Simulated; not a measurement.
InAg₃: the change of pressure and formation energy with volume per atom

Results calculated with an electronic-structure code, not measured. Plane-wave density functional theory, PAW datasets, Gaussian smearing 0.05 eV: one cell in which all forces lie under 0.002 eV/angstrom; stress (xx yy zz yz xz xy) and pressure positive in compression; site moments are of spin alone; formation energy from the elements run alike, uncorrected.

Cell of the first row (space group Pm-3m, No. 221):
```
InAg3
1.0
      4.1578     0.0000     0.0000
      0.0000     4.1578     0.0000
      0.0000     0.0000     4.1578
In Ag
1 3
Direct
  0.00000 0.00000 0.00000
  0.00000 0.50000 0.50000
  0.50000 0.00000 0.50000
  0.50000 0.50000 0.00000
```

Settings of every row: paw set soft_2; functional PBE; spin treatment none; moment partition spheres; spin axis none; wave cutoff 420 eV; k mesh 8x8x8; SCF start atoms; lower state search light; symmetry use detected.

Atom first moment, atom hubbard u: 0 on all atoms.

| row | volume per atom (Å³) | pressure (GPa) | formation energy (eV per atom) | energy above relaxed cell (meV per atom) |
| --- | --- | --- | --- | --- |
| 1 | 17.969 | 5.011 | -0.0177 | 14.33 |
| 2 | 18.181 | 3.770 | -0.0235 | 8.57 |
| 3 | 18.56 | 1.786 | -0.0299 | 2.1 |
| 4 | 18.569 | 1.740 | -0.03 | 2 |
| 5 | 18.938 | 0.063 | -0.032 | 0 |
| 6 | 19.317 | ? | ? | ? |
| 7 | 19.696 | -2.647 | -0.0254 | 6.63 |

Question: what pressure and formation energy should row 6 give?

Worked fit of pressure. Take u = (V_r/V)^(2/3) − 1 with V_r = 18.564 Å³ an atom, which is twice the finite (Eulerian) strain; such expansions in the strain, on which the Birch-Murnaghan equation of state is built, carry the rest volume and the bulk modulus. The shown rows have u = 0.02195, 0.014, 0.00014, -0.00018, -0.01321, -0.03869. Least squares give pressure = 1.7626 + 135.689 × u + 560.73 × u² GPa; a straight line predicts inner rows, each left out in turn, worse (root mean square 0.22 against 0.0055 GPa). The rows lie off it by 0.000, -0.002, 0.004, 0.002, -0.005, 0.001 (root mean square 0.0029 GPa). The pressure vanishes at u = -0.0138, or V = 18.95 Å³ an atom, and there the bulk modulus at fixed shape and fractions is B = −V dP/dV = (2/3)(1 + u) dP/du = 79.1 GPa. The withheld row has u = -0.02616, so the fit gives 1.7626 + 135.689 × (-0.02616) + 560.73 × (-0.02616)² = -1.403 GPa.

The calculation gave -1.414 GPa. The fit lies 0.011 GPa (0.14 % of the column's range) above it; its largest miss of a shown row is 0.005 GPa.

Worked fit of formation energy. Take u = (V_r/V)^(2/3) − 1 with V_r = 18.564 Å³ an atom, which is twice the finite (Eulerian) strain; such expansions in the strain, on which the Birch-Murnaghan equation of state is built, carry the rest volume and the bulk modulus. The shown rows have u = 0.02195, 0.014, 0.00014, -0.00018, -0.01321, -0.03869. Least squares give formation energy = −0.02996 + 0.3013 × u + 11.38 × u² + 14.2 × u³ eV per atom; a parabola predicts inner rows, each left out in turn, worse (root mean square 0.0001 against 6.5e-05 eV per atom). All shown rows lie on it to the printed digit. The withheld row has u = -0.02616, so the fit gives −0.02996 + 0.3013 × (-0.02616) + 11.38 × (-0.02616)² + 14.2 × (-0.02616)³ = -0.0303 eV per atom.

The calculation gave -0.0303 eV per atom. The fit meets it to the printed digit.

The other values of row 6: energy above relaxed cell 1.71 meV per atom.

Timing: 7 timed runs behind this (PBE single point; inputs of 4 atoms) took 1.1 to 1.6 s of wall time each (median 1.2 s), on 4 threads of Arm Neoverse V2. Launch command: `dft run input.yaml --threads 4 --pin off --max-ram 7168MiB --backend cpu --events-out ev --progress --plain --runs-dir out`. The hosts were shared, and the program was a development build.
